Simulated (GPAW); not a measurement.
# InRh (Pm-3m) in GPAW: equation of state

How stiff is InRh in PBEsol, and what volume does it want? The cell is scaled to several volumes.

Everything below comes from runs of GPAW 26.7.0. Logs are shortened: lines on timing, memory, paths and dates and some standing lists are left out, and cuts for length are marked. The log counts tension as positive stress, the text compression.

### Step 1. The structure

Symmetry: Pm-3m, No. 221, cubic system. Conventional cell: a = 3.196 Å, b = 3.196 Å, c = 3.196 Å, α = 90.00°, β = 90.00°, γ = 90.00°. Around In (site symmetry m-3m) lie 8 Rh at 2.77 Å. Rh (site symmetry m-3m) is surrounded by 8 In at 2.77 Å.

### Step 2. Equation of state, PBEsol

File run.py:

```python
from ase import Atoms
from ase.eos import EquationOfState
from ase.io import Trajectory
from ase.units import GPa
from gpaw import GPAW, PW, setup_paths

setup_paths.insert(0, '.')

atoms = Atoms(['In', 'Rh'],
              cell=[[3.196, 0.0, 0.0],
                    [0.0, 3.196, 0.0],
                    [0.0, 0.0, 3.196]],
              scaled_positions=[[0.5, 0.5, 0.5],
                                [0.0, 0.0, 0.0]],
              pbc=True)

traj = Trajectory('eos.traj', 'w')
volumes, energies = [], []
for x in [0.94, 0.96, 0.98, 1.0, 1.02, 1.04, 1.06]:
    a = atoms.copy()
    a.set_cell(atoms.cell * x**(1 / 3), scale_atoms=True)
    calc = GPAW(mode=PW(600),
                xc='PBEsol',
                kpts={'size': (8, 8, 8), 'gamma': True},
                occupations={'name': 'fermi-dirac', 'width': 0.05},
                nbands=25,
                convergence={'density': 1e-05, 'energy': 1e-05},
                maxiter=150,
                txt=f'eos-{x:.2f}.txt')
    a.calc = calc
    energies.append(a.get_potential_energy(force_consistent=True))
    volumes.append(a.get_volume())
    p = -a.get_stress()[:3].mean() / GPa
    calc.write(f'eos-{x:.2f}.gpw')
    traj.write(a)
    print(f'{x:.2f} {volumes[-1]:10.4f} A^3 {energies[-1]:14.6f} eV {p:9.3f} GPa', flush=True)

v0, e0, B = EquationOfState(volumes, energies, eos='birchmurnaghan').fit()
print(f'V0 = {v0:.4f} A^3, E0 = {e0:.6f} eV, B0 = {B / GPa:.2f} GPa')
```

Potentials or basis: PAW data sets generated in the run's folder for this functional, pw.

Run with:

```
$ gpaw-setup -f PBEsol In Rh
$ OMP_NUM_THREADS=1 python run.py
```

The program printed:

```text
__  _  _
 | _ |_)|_||  |
 |__||  | ||/\| - 26.7.0

Input parameters:
  mode=PW(ecut=600.0),
  convergence={'density': 1e-05, 'energy': 1e-05},
  kpts=MonkhorstPack(size=(8, 8, 8), gamma=True),
  maxiter=150,
  nbands=25,
  occupations=Occupations(name='fermi-dirac', width=0.05),
  xc=XC(name='PBEsol')

Diagonalizing LCAO Hamiltonian
Converting LCAO to pw mode
   .-------.
  /|       |
 * |       |
 | |  In   |
 | .-------.
 |/       /
 Rh------*

Atoms  # Å, Bohr magnetons
|   | symbol |        x |        y |        z |    initial magnetic moments |
|---|--------|----------|----------|----------|-----------------------------|
| 0 |     In | 1.565379 | 1.565379 | 1.565379 | ( 0.0000,  0.0000,  0.0000) |
| 1 |     Rh | 0.000000 | 0.000000 | 0.000000 | ( 0.0000,  0.0000,  0.0000) |

Unit cell  # Å
| periodic |        x |        y |        z |  lengths |    angles |
|----------|----------|----------|----------|----------|-----------|
|      yes | 3.130757 | 0.000000 | 0.000000 | 3.130757 | 90.000000 |
|      yes | 0.000000 | 3.130757 | 0.000000 | 3.130757 | 90.000000 |
|      yes | 0.000000 | 0.000000 | 3.130757 | 3.130757 | 90.000000 |

Number of symmetries: 48
Symmetry operations  # r_c * U_cc + t_c -> r_c
|    | kind |            matrix            |
|----|------|------------------------------|
|  0 |  E   |  1, 0, 0,  0, 1, 0,  0, 0, 1 |
|  1 |  σ   |  1, 0, 0,  0, 1, 0,  0, 0,-1 |
|  2 |  σ   |  1, 0, 0,  0, 0, 1,  0, 1, 0 |
|  3 |  C4  |  1, 0, 0,  0, 0, 1,  0,-1, 0 |
|  4 |  C4  |  1, 0, 0,  0, 0,-1,  0, 1, 0 |
|  5 |  σ   |  1, 0, 0,  0, 0,-1,  0,-1, 0 |
|  6 |  σ   |  1, 0, 0,  0,-1, 0,  0, 0, 1 |
|  7 |  C2  |  1, 0, 0,  0,-1, 0,  0, 0,-1 |
|  8 |  σ   |  0, 1, 0,  1, 0, 0,  0, 0, 1 |
|  9 |  C2  |  0, 1, 0,  1, 0, 0,  0, 0,-1 |
| 10 |  C3  |  0, 1, 0,  0, 0, 1,  1, 0, 0 |
| 11 |  S6  |  0, 1, 0,  0, 0, 1, -1, 0, 0 |
| 12 |  S6  |  0, 1, 0,  0, 0,-1,  1, 0, 0 |
| 13 |  C3  |  0, 1, 0,  0, 0,-1, -1, 0, 0 |
| 14 |  C4  |  0, 1, 0, -1, 0, 0,  0, 0, 1 |
| 15 |  S4  |  0, 1, 0, -1, 0, 0,  0, 0,-1 |
| 16 |  C3  |  0, 0, 1,  1, 0, 0,  0, 1, 0 |
| 17 |  S6  |  0, 0, 1,  1, 0, 0,  0,-1, 0 |
| 18 |  σ   |  0, 0, 1,  0, 1, 0,  1, 0, 0 |
| 19 |  C4  |  0, 0, 1,  0, 1, 0, -1, 0, 0 |
| 20 |  C2  |  0, 0, 1,  0,-1, 0,  1, 0, 0 |
| 21 |  S4  |  0, 0, 1,  0,-1, 0, -1, 0, 0 |
| 22 |  S6  |  0, 0, 1, -1, 0, 0,  0, 1, 0 |
| 23 |  C3  |  0, 0, 1, -1, 0, 0,  0,-1, 0 |
| 24 |  S6  |  0, 0,-1,  1, 0, 0,  0, 1, 0 |
| 25 |  C3  |  0, 0,-1,  1, 0, 0,  0,-1, 0 |
| 26 |  C4  |  0, 0,-1,  0, 1, 0,  1, 0, 0 |
| 27 |  σ   |  0, 0,-1,  0, 1, 0, -1, 0, 0 |
| 28 |  S4  |  0, 0,-1,  0,-1, 0,  1, 0, 0 |
| 29 |  C2  |  0, 0,-1,  0,-1, 0, -1, 0, 0 |
| 30 |  C3  |  0, 0,-1, -1, 0, 0,  0, 1, 0 |
| 31 |  S6  |  0, 0,-1, -1, 0, 0,  0,-1, 0 |
| 32 |  C4  |  0,-1, 0,  1, 0, 0,  0, 0, 1 |
| 33 |  S4  |  0,-1, 0,  1, 0, 0,  0, 0,-1 |
| 34 |  S6  |  0,-1, 0,  0, 0, 1,  1, 0, 0 |
| 35 |  C3  |  0,-1, 0,  0, 0, 1, -1, 0, 0 |
| 36 |  C3  |  0,-1, 0,  0, 0,-1,  1, 0, 0 |
| 37 |  S6  |  0,-1, 0,  0, 0,-1, -1, 0, 0 |
| 38 |  σ   |  0,-1, 0, -1, 0, 0,  0, 0, 1 |
| 39 |  C2  |  0,-1, 0, -1, 0, 0,  0, 0,-1 |
| 40 |  σ   | -1, 0, 0,  0, 1, 0,  0, 0, 1 |
| 41 |  C2  | -1, 0, 0,  0, 1, 0,  0, 0,-1 |
| 42 |  C2  | -1, 0, 0,  0, 0, 1,  0, 1, 0 |
| 43 |  S4  | -1, 0, 0,  0, 0, 1,  0,-1, 0 |
| 44 |  S4  | -1, 0, 0,  0, 0,-1,  0, 1, 0 |
| 45 |  C2  | -1, 0, 0,  0, 0,-1,  0,-1, 0 |
| 46 |  C2  | -1, 0, 0,  0,-1, 0,  0, 0, 1 |
| 47 |  i   | -1, 0, 0,  0,-1, 0,  0, 0,-1 |

BZ-sampling:
  Number of BZ points: 512
  Number of IBZ points: 35

  Monkhorst-Pack size: [8, 8, 8]
  Monkhorst-Pack shift: [0.0625, 0.0625, 0.0625]

K-points  # in reciprocal-cell coordinates
|     |                                coordinates |     weight |
|-----|--------------------------------------------|------------|
|   0 | (  0.00000000,   0.00000000,   0.00000000) | 0.00195312 |
|   1 | (  0.12500000,   0.00000000,   0.00000000) | 0.01171875 |
|   2 | (  0.12500000,   0.12500000,   0.00000000) | 0.02343750 |
|   3 | (  0.12500000,   0.12500000,   0.12500000) | 0.01562500 |
|   4 | (  0.25000000,   0.00000000,   0.00000000) | 0.01171875 |
|   5 | (  0.25000000,   0.12500000,   0.00000000) | 0.04687500 |
|   6 | (  0.25000000,   0.12500000,   0.12500000) | 0.04687500 |
|   7 | (  0.25000000,   0.25000000,   0.00000000) | 0.02343750 |
|   8 | (  0.25000000,   0.25000000,   0.12500000) | 0.04687500 |
|   9 | (  0.25000000,   0.25000000,   0.25000000) | 0.01562500 |
| ... |                                            |            |
|  34 | (  0.50000000,   0.50000000,   0.50000000) | 0.00195312 |

Plane wave coefficients: 1064
Cutoff: 600.0 eV

Spin-components: 1 (collinear spins)
Bands:           25
Projectors:      12
Spin-degeneracy: 2
Datatype:        complex128

Parallelization:
  kpt:    1
  domain: 1
  band:   1

Density:
  Valence electrons: 28.0
  Components: 1
  Grid points: [18 18 18]
  Charge: 0.0  # |e|

Potential:
  Grid points: [18 18 18]

species:
  In:
    name:    Indium
    Z:       49.0
    valence: 13
    core:    36
    charge:  0.0  # [|e|]
    compensation charges:
      type: gauss
      rc: 0.36  # [Å]
      lmax: 2
    cutoffs:
      filter: 2.09  # [Å]
      core: 2.48  # [Å]
    projectors
    | kind |    occ | energy [eV] | rcut [Å] |
    |------|--------|-------------|----------|
    |   5s |  2.000 |      -8.248 |    1.185 |
    |   5p |  1.000 |      -2.521 |    1.244 |
    |   4d | 10.000 |     -18.596 |    1.148 |
    |    s |        |      18.964 |    1.185 |
    |    p |        |      24.691 |    1.244 |
    |    d |        |       8.615 |    1.148 |

    Using partial waves for In as LCAO basis

  Rh:
    name:    Rhodium
    Z:       45.0
    valence: 15
    core:    30
    charge:  0.0  # [|e|]
    compensation charges:
      type: gauss
      rc: 0.38  # [Å]
      lmax: 2
    cutoffs:
      filter: 2.48  # [Å]
      core: 2.35  # [Å]
    projectors
    | kind |    occ | energy [eV] | rcut [Å] |
    |------|--------|-------------|----------|
    |   5s |  1.000 |      -4.322 |    1.270 |
    |   4p |  6.000 |     -50.387 |    1.381 |
    |   5p |  0.000 |      -0.797 |    1.381 |
    |   4d |  8.000 |      -5.955 |    1.244 |
    |    s |        |      22.889 |    1.270 |
    |    d |        |      21.257 |    1.244 |

    Using partial waves for Rh as LCAO basis

Reference energy: -289972.270669  # eV

eigensolver:
  PPCG
  Converge bands: occupied
  niter=2

density mixing:
  MSR1-Mixer
  Pratt-step length: 0.05
  Maximum mixing coefficient: 0.75
  Old densities: 10
  SVD Regularization: 0.005
  Good broyden scale: 1.0
  Trust region scale: 1.0
  Backstep threshold: 4.0
  History deletion threshold: 6.0
  Fourier metric: weight=20.0, sigma=0.015

occupation numbers:
  Fermi-Dirac:
    width: 0.0500  # eV

poisson solver:
  ecut: 4800.0  # eV

xc functional:
  name: PBEsol with 2 nearest neighbor stencil

convergence criteria:
- Maximum integral of absolute [dens]ity change: 1e-05 electrons / valence electron
- Maximum [total energy] change in last 3 cyles: 1e-05 eV / valence electron
- Maximum integral of absolute [eigenst]ate change: 4e-08 eV^2 / valence electron
maximum number of iterations: 150

SCF iterations
|iter     | |      energy | eigst |  dens |
|---------|-|-------------|-------|-------|
|iter:   1| |  -12.519165 | +0.17 |       |
|iter:   2| |  -12.461800 | -2.40 | -1.33 |
|iter:   3| |  -12.216111 | -2.22 | -1.38 |
|iter:   4| |  -12.202527 | -3.05 | -1.86 |
|iter:   5| |  -12.202256 | -3.82 | -2.38 |
|iter:   6| |  -12.202291c| -5.65 | -3.24 |
|iter:   7| |  -12.202300c| -6.24 | -3.75 |
|iter:   8| |  -12.202298c| -7.37 | -4.04 |
|iter:   9| |  -12.202298c| -7.50c| -4.90 |
|iter:  10| |  -12.202298c| -7.64c| -5.06c|

Converged in 10 steps
Energy contributions relative to reference atoms: (reference = -289972.270669)

Energy contributions:
  Kinetic:          23.336654
  Coulomb:         -20.168992
  Zero:             -0.048117
  External:          0.000000
  Xc:              -15.316819
  Entropy:          -0.010050
  Spinorbit:         0.000000
  ----------------------------
  Free energy:     -12.207324
  Extrapolated:    -12.202298

dipole moment: (-9.328034, -9.328034, -9.328034)  # |e|*Ang

Fermi level: 12.019
Eigenvalues  # (at kpt = [0.000, 0.000, 0.000])
| band index |      eig [eV] | occ [0-2] |
|------------|---------------|-----------|
|          0 |       -34.201 |     2.000 |
|        ... |               |           |
|          6 |        -2.483 |     2.000 |
|          7 |        -2.483 |     2.000 |
|          8 |         0.954 |     2.000 |
|          9 |         8.312 |     2.000 |
|         10 |         8.312 |     2.000 |
|         11 |        10.701 |     2.000 |
[... 8 lines left out ...]
|         20 |        28.410 |     0.000 |
|         21 |        28.410 |     0.000 |
|        ... |               |           |
|         24 |        36.115 |     0.000 |

No gap
No difference between direct/indirect transitions

Stress tensor  # eV/Ang^3
|         x |         y |         z |
|-----------|-----------|-----------|
| -0.074315 |  0.000000 |  0.000000 |
|  0.000000 | -0.074315 |  0.000000 |
|  0.000000 |  0.000000 | -0.074315 |

# Writing to eos-0.94.gpw (mode='')
```

It took 98 s on 1 thread of Arm Neoverse V2, shared host; peak memory 0.25 GiB.

Results:

| Property | Result |
| --- | --- |
| Equilibrium volume | 16.28 Å³/atom |
| Bulk modulus | 172 GPa |
| Pressure derivative of the bulk modulus | 5.2 |

Energy against volume, from the lowest point:
```csv
volume (Å³/atom),energy (meV/atom)
15.343,33.07
15.670,13.48
15.996,2.77
16.323,0.00
16.649,4.11
16.976,14.38
17.302,30.07
```
